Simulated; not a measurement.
Input file:

```yaml
crystal:
  lattice:
    - [3.0740893032, 0.018315594, 0.0305259901]
    - [-1.5211828819, 2.6714019771, -0.0305167302]
    - [0.07452043, -0.0429982881, 7.5720954127]
  atoms:
    - { symbol: Mg, position: [-0.0357794201, -0.0357794201, 0.0] }
    - { symbol: Zn, position: [0.3786236362, 0.6641873923, 0.687063134] }
    - { symbol: Zn, position: [0.6641873923, 0.3786236362, 0.312936866] }
    - { symbol: O, position: [0.3364548188, 0.6411458215, 0.1448190767] }
    - { symbol: O, position: [0.6411458215, 0.3364548188, 0.8551809233] }
    - { symbol: O, position: [0.0153677514, 0.0153677514, 0.5] }
basis:
  ecutwfc: 420
kpoints:
  mp_grid: { grid: [12, 12, 4] }
hamiltonian:
  xc: pbe
scf:
  occupations: { method: gaussian, width: 0.02 }
output:
  forces: true
  stress: true
  eigenvalues: true
```

It can be run as
```bash
dft run input.yaml --threads 1 --pin off --backend cpu --events-out ev --progress --plain --runs-dir out  # memory cap (--max-ram) not shown
```

The calculation used an electronic-structure code, DFT PBE, scalar-relativistic, plane waves, PAW.

Part of what the program printed, abridged (final results; tables in files aren't shown):

```
SCF 1 converged in 7 iterations: F = -10266.722581 eV  dr2 = 4.54e-8
SCF converged after 7 iterations
Free energy (F): -10266.722581 eV
Harris-Foulkes:  -10266.722581 eV  (|F-HF|=2.30e-8)
Internal energy: -10266.722581 eV  (E = F + TS)
E sigma→0 (E₀):  -10266.722581 eV
Fermi energy:    9.209107 eV
--- Per-component energies (eV) ---
  E_band       = -188.031715
  E_kinetic    = 863.551340
  E_local      = -5244.686744  (includes V_loc(G=0)·N_el)
  E_nonlocal   = 1480.539694
  E_hartree    = 2041.793094
  E_xc         = -523.390816
  E_vxc        = -422.434175  (∫ρ·V_xc dr)
  E_paw        = -4433.902400  (= ΣΔE_a)
  E_vpaw       = -948.587898  (= ΣTr[D̂ρ^β])
  E_aug_tail   = 0.006531  (compensation charges beyond the density's cutoff)
  E_ewald      = -4450.633281
  E_smearing   =  0.000000  (= −TS)
--- Forces (eV/Å), atoms counted from 1 ---
  atom   1  Mg     0.40308125     0.69813498    -0.00002281
  atom   2  Zn    -0.27108136     0.08246387    -1.65126186
  atom   3  Zn     0.20695094    -0.19353474     1.65127400
  atom   4  O     -0.76304960     0.05163763     0.89031479
  atom   5  O      0.42627687    -0.63492093    -0.89030220
  atom   6  O     -0.00219270    -0.00380640    -0.00000192
--- Stress (GPa, compression-positive) ---
       -2.769393      -1.363699      -1.702297
       -1.363699      -4.343994       0.982442
       -1.702296       0.982442      -3.579346
  P = ⅓ Tr σ = -3.5642 GPa (-35.642 kbar)
--- Band table (eV; the first three rows and the last of 292) ---
  k-point 0: bands = ["-64.7461", "-31.5423", "-31.4876", "-31.4566", "-9.6526", "-8.7495", "-8.0054", "2.6326", "2.7608", "3.2403", "3.2607", "3.3886", "3.4223", "3.7197", "3.7869", "3.7962", "3.8301", "4.5801", "4.6783", "7.0276", "7.0896", "7.3183", "7.4976", "7.5943", "8.5266", "8.7144", "9.7038", "13.2334", "14.0527", "17.6781", "20.2389"]
  k-point 1: bands = ["-64.7461", "-31.5423", "-31.4876", "-31.4566", "-9.6298", "-8.8165", "-7.9564", "2.2668", "3.1053", "3.2302", "3.2616", "3.4066", "3.4293", "3.7227", "3.7819", "3.7964", "3.8297", "4.4889", "5.0426", "6.8870", "6.9967", "7.0930", "7.3556", "7.6111", "8.5251", "8.7080", "10.3244", "12.6485", "14.2851", "17.7199", "20.6382"]
  k-point 2: bands = ["-64.7461", "-31.5423", "-31.4876", "-31.4566", "-9.6044", "-8.8806", "-7.9131", "2.0966", "3.1940", "3.2227", "3.3173", "3.4224", "3.4325", "3.7263", "3.7755", "3.7967", "3.8297", "4.4632", "5.6551", "6.1012", "6.9641", "7.0673", "7.3834", "7.6332", "8.5232", "8.7015", "11.1579", "11.8639", "14.4095", "17.7618", "21.5201"]
  k-point 291: bands = ["-64.7423", "-31.5429", "-31.5246", "-31.4677", "-8.5059", "-8.4920", "-7.4022", "2.1667", "2.5982", "3.1476", "3.2663", "3.2742", "3.5178", "3.7078", "3.8787", "3.9980", "4.0136", "4.2128", "4.6612", "4.9614", "5.8767", "6.2478", "6.3569", "6.5662", "8.2048", "8.2528", "13.4356", "14.0109", "14.7834", "17.0160", "18.6645"]
```

The run converged.

The PBE single point behind this (6 atoms in its input) took 57 s of wall time on one thread (processor not recorded). The program was a development build.
